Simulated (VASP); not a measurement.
# Al8H23O (a cell with a defect) in VASP: single point with PBE

Aim: the single point of Al8H23O (a cell with a defect) with PBE.

Program: VASP 6.6.1. These are calculated values, not measurements. Logs are shortened: lines on timing, memory, paths and dates and some standing lists are left out, and cuts for length are marked.

**1. Starting point**

The cell holds a defect, 32 atoms: a = 6.448 Å, b = 6.448 Å, c = 6.448 Å, α = 86.81°, β = 86.81°, γ = 86.81°.

**2. Single point, PBE, collinear spin, typed start**

Contents of INCAR:

```
ALGO = Normal
EDIFF = 1E-6
ENCUT = 520
GGA = PE
ISIF = 2
ISMEAR = -1
ISPIN = 2
LASPH = True
LCHARG = False
LORBIT = 11
LREAL = Auto
LWAVE = False
MAGMOM = 0 0 0 0 0 0 0 0 1 0 0 0 0 0 0 0 0 0 0 0 0 0 0 0 0 0 0 0 0 0 0 0
NBANDS = 52
NELM = 150
PREC = Accurate
SIGMA = 0.01
```

Contents of KPOINTS:

```
k-points
0
Gamma
  3 3 3
```

Contents of POSCAR:

```
Al8H23O
1.0
   -4.4308991506     -2.5581808173      3.9248000000
    4.4308991506     -2.5581808173      3.9248000000
    0.0000000000      5.1163616347      3.9248000000
Al O H
8 1 23
Direct
    0.0015274314     -0.0035268199     -0.0002341290
    0.4891898285      0.5073137806      0.0019264574
    0.5038784745     -0.0035893717      0.4961824398
   -0.0005325407      0.4988921900      0.4968953198
    0.4926862194      0.5108101715      0.4980735426
    0.0035268199     -0.0015274314      0.5002341290
    0.0035893717      0.4961215255      0.0038175602
    0.5011078100      0.0005325407      0.0031046802
    0.4208946131      0.5791053869      0.7500000000
    0.9344043173      0.0655956827      0.7500000000
    0.9226492138      0.5648076265      0.2500012473
    0.4351923735      0.0773507862      0.2499987527
    0.7503738435      0.4298742730      0.5530756952
    0.2532024809      0.9325995205      0.5644094875
    0.2434561754      0.4276332982      0.0906089921
    0.7525221985      0.9284507536      0.0662631699
    0.5723667018      0.7565438246      0.4093910079
    0.0715492464      0.2474778015      0.4337368301
    0.0674004795      0.7467975191      0.9355905125
    0.5701257270      0.2496261565      0.9469243048
    0.5627541445      0.4372458555      0.2500000000
    0.0714609674      0.9285390326      0.2500000000
    0.0568546944      0.4275373653      0.7513194454
    0.5724626347      0.9431453056      0.7486805546
    0.2434467172      0.5636826124      0.4108240033
    0.7556049309      0.0658409251      0.4313097440
    0.7519022781      0.5629342509      0.9460136224
    0.2513112536      0.0624506177      0.9307184671
    0.4370657491      0.2480977219      0.5539863776
    0.9375493823      0.7486887464      0.5692815329
    0.9341590749      0.2443950691      0.0686902560
    0.4363173876      0.7565532828      0.0891759967
```

Potentials or basis: VASP PAW PBE potentials, release 64 (Al, O, H).

Started as:

```console
> cat potpaw_PBE.64/Al/POTCAR potpaw_PBE.64/O/POTCAR potpaw_PBE.64/H/POTCAR > POTCAR
> mpirun -np 1 vasp_std > vasp.out
```

OUTCAR:

```text
EDIFF = 1E-6
   ENCUT = 520
   GGA = PE
   ISIF = 2
   ISMEAR = -1
   ISPIN = 2
   LASPH = True
   LORBIT = 11
   LREAL = Auto
   NELM = 150
   PREC = Accurate

 ion  position               nearest neighbor table
   1  0.002  0.996  1.000-  19 1.71  31 1.71  16 1.71  28 1.72  10 1.72  22 1.73   6 3.22   7 3.22
                             8 3.22   7 3.22   8 3.22   6 3.23
   2  0.489  0.507  0.002-  21 1.72   9 1.74  32 1.74  15 1.75  20 1.76  27 1.76   7 3.14   8 3.19
                             5 3.20   5 3.25   8 3.26   7 3.31
   3  0.504  0.996  0.496-  17 1.70  29 1.71  12 1.72  14 1.72  24 1.72  26 1.73   5 3.14   8 3.18
                             6 3.22   6 3.22   8 3.27   5 3.31
   4  0.999  0.499  0.497-  13 1.70  25 1.71  11 1.72  30 1.72  18 1.73  23 1.73   7 3.18   5 3.19
                             6 3.22   6 3.22   5 3.26   7 3.27
   5  0.493  0.511  0.498-  21 1.72   9 1.74  25 1.74  17 1.75  13 1.76  29 1.76   3 3.14   4 3.19
                             2 3.20   2 3.25   4 3.26   3 3.31
   6  0.004  0.998  0.500-  14 1.71  26 1.71  18 1.71  30 1.72  10 1.72  22 1.73   1 3.22   3 3.22
                             4 3.22   3 3.22   4 3.22   1 3.23
   7  0.004  0.496  0.004-  15 1.70  27 1.71  11 1.72  19 1.72  23 1.72  31 1.73   2 3.14   4 3.18
                             1 3.22   1 3.22   4 3.27   2 3.31
   8  0.501  0.001  0.003-  20 1.70  32 1.71  12 1.72  28 1.72  16 1.73  24 1.73   3 3.18   2 3.19
                             1 3.22   1 3.22   2 3.26   3 3.27
   9  0.421  0.579  0.750-   2 1.74   5 1.74
[... 21 lines left out ...]
  31  0.934  0.244  0.069-   1 1.71   7 1.73
  32  0.436  0.757  0.089-   8 1.71   2 1.74

  LATTYP: Found a trigonal (rhomboedric) cell.
 ALAT       =     6.4483495111
 COS(alpha) =     0.0556856516

  Lattice vectors:

 A1 = (  -4.4308991506,  -2.5581808173,   3.9248000000)
 A2 = (   4.4308991506,  -2.5581808173,   3.9248000000)
 A3 = (   0.0000000000,   5.1163616347,   3.9248000000)

Analysis of symmetry for initial positions (statically):
=====================================================================
 Subroutine PRICEL returns:
 Original cell was already a primitive cell.

 Routine SETGRP: Setting up the symmetry group for a
 trigonal (rhombohedral) supercell.

 Subroutine GETGRP returns: Found  2 space group operations
 (whereof  1 operations were pure point group operations)
 out of a pool of 12 trial point group operations.

The static configuration has the point symmetry C_1 .
 The point group associated with its full space group is C_2 .

Analysis of symmetry for dynamics (positions and initial velocities):
=====================================================================
 Subroutine PRICEL returns:
 Original cell was already a primitive cell.

[... 214 lines left out ...]
  free energy    TOTEN  =      -114.37866354 eV

  energy without entropy =     -114.37734809  energy(sigma->0) =     -114.37800581

 E-fermi :   1.1918     XC(G=0):  -8.9475

 val. band max:        1.1567784285   @ k =  -0.3333  -0.0000  -0.3333
 cond. band min:       1.1963417190   @ k =   0.0000   0.0000   0.3333
 fundamental gap:      0.0395632904
 Fermi energy:         1.1918445586

 spin component 1

 k-point     1 :       0.0000    0.0000    0.0000
  band No.  band energies     occupation
      1     -15.3945      1.00000
      2      -7.4427      1.00000
      3      -5.4230      1.00000
      4      -5.2867      1.00000
      5      -4.9030      1.00000
      6      -3.5957      1.00000
[... 399 lines left out ...]
     37       7.7767      0.00000
     38       8.0776      0.00000
 Fermi energy:         1.1918445586

 spin component 2

 k-point     1 :       0.0000    0.0000    0.0000
  band No.  band energies     occupation
      1     -15.4050      1.00000
      2      -7.4436      1.00000
      3      -5.4239      1.00000
      4      -5.2881      1.00000
      5      -4.9036      1.00000
      6      -3.5966      1.00000
[... 399 lines left out ...]
     37       7.7764      0.00000
     38       8.0771      0.00000
 [bands above 38 left out]

------------------------ aborting loop because EDIFF is reached ----------------------------------------

  FORCE on cell =-STRESS in cart. coord.  units (eV):
  Direction    XX          YY          ZZ          XY          YZ          ZX
  --------------------------------------------------------------------------------------
  -------------------------------------------------------------------------------------
  Total        1.8200451      3.4662355      3.3010101      0.0000000      1.3626264      0.0000000
  in kB       10.9244819     20.8054330     19.8136988      0.0000000      8.1789114      0.0000000
  external PRESSURE =      17.1812046 kB  Pullay stress =       0.0000000 kB

 VOLUME and BASIS-vectors are now :
 -----------------------------------------------------------------------------
  energy-cutoff  :      520.00
  volume of cell :      266.93
      direct lattice vectors                 reciprocal lattice vectors
    -4.430899151 -2.558180817  3.924800000    -0.112843913 -0.065150464  0.084930018
     4.430899151 -2.558180817  3.924800000     0.112843913 -0.065150464  0.084930018
     0.000000000  5.116361635  3.924800000     0.000000000  0.130300928  0.084930018

 POSITION                                       TOTAL-FORCE (eV/Angst)
 -----------------------------------------------------------------------------------
      4.40850      2.56210      7.84083         0.003144      0.002933      0.002163
      0.08031     -2.53938      3.91864        -0.010484      0.015321      0.008037
      2.18236     -1.29936      7.83575         0.001252      0.006387     -0.007659
     -2.21800     -1.29078      7.83098         0.001403     -0.006954      0.004915
      0.08031     -0.01880      5.89336        -0.010484     -0.015321     -0.008037
      4.40850     -0.00392      5.89597         0.003144     -0.002933     -0.002163
[... 24 lines left out ...]
     -3.05627     -2.66351      4.89518        -0.004454     -0.000056     -0.002636
      1.41893     -2.59532      5.03178         0.000003     -0.004466      0.007476
 -----------------------------------------------------------------------------------
    total drift:                                0.009215     -0.000000     -0.000000

  FREE ENERGIE OF THE ION-ELECTRON SYSTEM (eV)
  ---------------------------------------------------
  free  energy   TOTEN  =      -114.3786635406 eV

  energy  without entropy=     -114.3773480875  energy(sigma->0) =     -114.37800581

 total charge

# of ion       s       p       d       tot
------------------------------------------
    1        0.355   0.386   0.000   0.741
    2        0.347   0.401   0.000   0.749
    3        0.356   0.387   0.000   0.743
    4        0.355   0.385   0.000   0.740
    5        0.347   0.401   0.000   0.749
    6        0.355   0.386   0.000   0.741
[... 24 lines left out ...]
   31        0.593   0.006   0.000   0.599
   32        0.595   0.006   0.000   0.601
--------------------------------------------------
tot         17.993   6.778   0.000  24.771

 magnetization (x)

# of ion       s       p       d       tot
------------------------------------------
    1        0.000  -0.000   0.000   0.000
    2        0.000   0.000   0.000   0.000
    3        0.000  -0.000   0.000  -0.000
    4        0.000  -0.000   0.000  -0.000
    5        0.000   0.000   0.000   0.000
    6        0.000  -0.000   0.000   0.000
[... 24 lines left out ...]
   31       -0.000   0.000   0.000  -0.000
   32        0.000   0.000   0.000   0.000
--------------------------------------------------
tot         -0.004  -0.006   0.000  -0.010
```

OSZICAR:

```text
N       E                     dE             d eps       ncg     rms          rms(c)
DAV:   1     0.758253033984E+02    0.75825E+02   -0.19932E+04  2080   0.835E+02
DAV:   2    -0.106787424753E+03   -0.18261E+03   -0.17375E+03  2560   0.147E+02
DAV:   3    -0.120325430145E+03   -0.13538E+02   -0.13366E+02  2648   0.386E+01
DAV:   4    -0.120482892280E+03   -0.15746E+00   -0.15740E+00  2472   0.471E+00
DAV:   5    -0.120486690418E+03   -0.37981E-02   -0.37981E-02  2596   0.742E-01    0.181E+01
DAV:   6    -0.115655884241E+03    0.48308E+01   -0.73096E+00  2928   0.166E+01    0.100E+01
DAV:   7    -0.114807409158E+03    0.84848E+00   -0.68272E+00  2472   0.767E+00    0.534E+00
DAV:   8    -0.114333710141E+03    0.47370E+00   -0.12549E+00  2336   0.495E+00    0.134E+00
DAV:   9    -0.114378817385E+03   -0.45107E-01   -0.36657E-01  2368   0.206E+00    0.110E+00
DAV:  10    -0.114376765335E+03    0.20521E-02   -0.65629E-02  2456   0.116E+00    0.407E-01
DAV:  11    -0.114377701947E+03   -0.93661E-03   -0.12570E-02  2344   0.550E-01    0.177E-01
DAV:  12    -0.114378319295E+03   -0.61735E-03   -0.48572E-03  2540   0.258E-01    0.122E-01
DAV:  13    -0.114378571247E+03   -0.25195E-03   -0.53568E-04  2360   0.113E-01    0.415E-02
DAV:  14    -0.114378649049E+03   -0.77801E-04   -0.16761E-04  2372   0.482E-02    0.185E-02
DAV:  15    -0.114378659388E+03   -0.10340E-04   -0.19320E-05  2504   0.172E-02    0.137E-02
DAV:  16    -0.114378661374E+03   -0.19859E-05   -0.70931E-06  2512   0.113E-02    0.673E-03
DAV:  17    -0.114378662797E+03   -0.14228E-05   -0.51580E-06  2152   0.772E-03    0.501E-03
DAV:  18    -0.114378663541E+03   -0.74349E-06   -0.10617E-06  1532   0.354E-03
   1 F= -.11437866E+03 E0= -.11437801E+03  d E =-.131545E-02  mag=    -0.0135
```

stdout:

```text
POSCAR found type information on POSCAR AlO H
 POSCAR found :  3 types and      32 ions
 scaLAPACK will be used
 LDA part: xc-table for (Slater+PW92), standard interpolation
 POSCAR, INCAR and KPOINTS ok, starting setup
 FFT: planning ... GRIDC
 FFT: planning ... GRID_SOFT
 FFT: planning ... GRID
 WAVECAR not read
 entering main loop
```

It took 3 min on 1 thread of Intel Xeon 6975P-C (Granite Rapids), shared host; peak memory 0.5 GiB.

Results:

* Free energy: -114.3787 eV
* Pressure: 1.7 GPa
* Largest force: 0.020 eV/Å
* Band gap on the k mesh: none (metal or under the smearing width)
* Net moment: -0.02 μB per cell
* Valence electrons inside the program's atomic spheres: Al 0.74, 0.75; O 5.09; H 0.60, 0.59, 0.58

Forces in eV/Å, atoms in the order of the input:
```
Al   0.003  0.003  0.002
Al  -0.010  0.015  0.008
Al   0.001  0.006 -0.008
Al   0.001 -0.007  0.005
Al  -0.010 -0.015 -0.008
Al   0.003 -0.003 -0.002
Al   0.001 -0.006  0.008
Al   0.001  0.007 -0.005
O    0.006  0.000  0.000
H   -0.001  0.000  0.000
H   -0.001 -0.002 -0.005
H   -0.001  0.002  0.005
H    0.001 -0.005 -0.001
H    0.003 -0.002  0.000
H    0.002  0.000  0.000
H    0.003 -0.002  0.001
H    0.002  0.000  0.000
H    0.003  0.002 -0.001
H    0.003  0.002  0.000
H    0.001  0.005  0.001
H    0.009  0.000  0.000
H    0.002  0.000  0.000
H   -0.003  0.000  0.004
H   -0.003  0.000 -0.004
H    0.000  0.004 -0.007
H   -0.004  0.000  0.003
H   -0.001  0.001 -0.002
H   -0.002  0.000  0.000
H   -0.001 -0.001  0.002
H   -0.002  0.000  0.000
H   -0.004  0.000 -0.003
H    0.000 -0.004  0.007
```

Stress tensor (GPa, compression positive):
```
1.09 0.00 0.00
0.00 2.08 0.82
0.00 0.82 1.98
```
